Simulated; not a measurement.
## BiClO: the effect of functional

Crystal: BiClO.

```
Bi Cl O
1.0
     3.88551    0.00000    0.00000
     0.00000    3.88551    0.00000
     0.00000    0.00000    7.34890
Bi Cl O
2 2 2
Direct
  0.00000 0.50000 0.67096
  0.50000 0.00000 0.32904
  0.50000 0.00000 0.85280
  0.00000 0.50000 0.14720
  0.50000 0.50000 0.50000
  0.00000 0.00000 0.50000
```

Alike in all runs:

- Program: an electronic-structure code
- Task: band structure
- Potentials or basis: built-in PAW
- k mesh: 7 × 7 × 4
- Occupations: fermi-dirac, width 0.05 eV
- Spin: no spin polarisation

Problem. One run gave: gap on the mesh 2.49 eV; pressure -3.1 GPa; largest force 0.12 eV/Å. Which functional did it use?
A. LDA
B. r2SCAN
C. PBEsol

Solution. A.

```tsv
functional	cutoff	gap on the mesh (eV)	pressure (GPa)	largest force (eV/Å)
LDA	420 eV (not typed: the program's choice for these potentials)	2.49	-3.1	0.12
PBEsol	420 eV (not typed: the program's choice for these potentials)	2.52	-0.2	0.10
r2SCAN	500 eV (not typed: the program's choice for these potentials)	3.05	1.3	0.04
```

Caveats: spin-orbit coupling is left out, which as a rule narrows the gap of such compounds by several tenths of an eV; the PAW data sets come from PBE, with cores solved anew for the run's functional, which leaves a small shift of forces and pressure.

Wall time of the runs with 6 atoms in the input: PBEsol band structure, 13 s; LDA band structure, 17 s; r2SCAN band structure, 24 s. They ran on 2 threads of Arm Neoverse V2. Launch command: `dft run input.yaml --threads 2 --pin off --max-ram 5632MiB --backend cpu --events-out ev --progress --plain --runs-dir out`. This isn't a like-for-like benchmark. The hosts were shared with other jobs. The program was a development build.
